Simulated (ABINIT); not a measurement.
Runs of ABINIT 10.8.3 (patched build) on BaF2 (Frankdicksonite). The structure is cubic, space group Fm-3m (No. 225). The conventional cell has a = 6.200 Å, b = 6.200 Å, c = 6.200 Å, α = 90.00°, β = 90.00°, γ = 90.00°. Ba (site symmetry m-3m) is surrounded by 8 F at 2.68 Å. F (site symmetry -43m) has 4 Ba at 2.68 Å as nearest neighbours. 

```csv
task,level,potentials or basis,k mesh,cutoff (eV),fine-grid cutoff,gap on the mesh (eV),pressure (GPa)
band structure,rPW86PBE,JTH PAW PBE v2.0,8 × 8 × 8,626,1224.51 eV,6.64,3.2
band structure,PBEsol,PseudoDojo NC SR PBEsol v0.4.1 standard,8 × 8 × 8,1143,-,6.68,(c)
band structure,AM05,JTH PAW PBE v2.0,8 × 8 × 8,626,1224.51 eV,6.86,0.3
band structure,BP86,JTH PAW PBE v2.0,8 × 8 × 8,626,1224.51 eV,(a),1.7
single point,PBEsol,JTH PAW PBE v2.0,10 × 10 × 10,626,1224.51 eV,6.64,-0.9
band structure,revPBE,JTH PAW PBE v2.0,8 × 8 × 8,626,1224.51 eV,7.06,(d)
single point,LDA,JTH PAW LDA v2.0,6 × 6 × 6,626,1224.51 eV,(b),-3.7
```

Alike in all rows: no spin polarisation; cell as given; smearing fermi-dirac 0.05 eV.

Question: Estimate the missing entries.

Answer: (a) 6.78; (b) 6.41; (c) -1.3; (d) 4.2.

Caveats: spin-orbit coupling is left out, which moves the levels of the heavy elements; this set's barium file shifts pressures by 1.5 GPa and gaps by 0.1 eV against other sets (some runs); the PAW data sets were made with another functional, which shifts forces and pressure a little (some runs); this release of the barium file is off (some runs).

A k mesh can miss the band edges, and the runs leave out spin-orbit coupling on Ba.

Runs at the PBE level aren't shown here.

Wall times with 3 atoms in the input: LDA single point, 14 s; PBEsol single point, 54 s; rPW86PBE band structure, 81 s; AM05 band structure, 90 s; revPBE band structure, 1.8 min; BP86 band structure, 2 min; PBEsol band structure, 3.9 min. They ran on one thread of Arm Neoverse V2. Launch command: `abinit run.abi > log 2>&1`. This isn't a like-for-like benchmark. The hosts were shared with other jobs, which can slow a run.
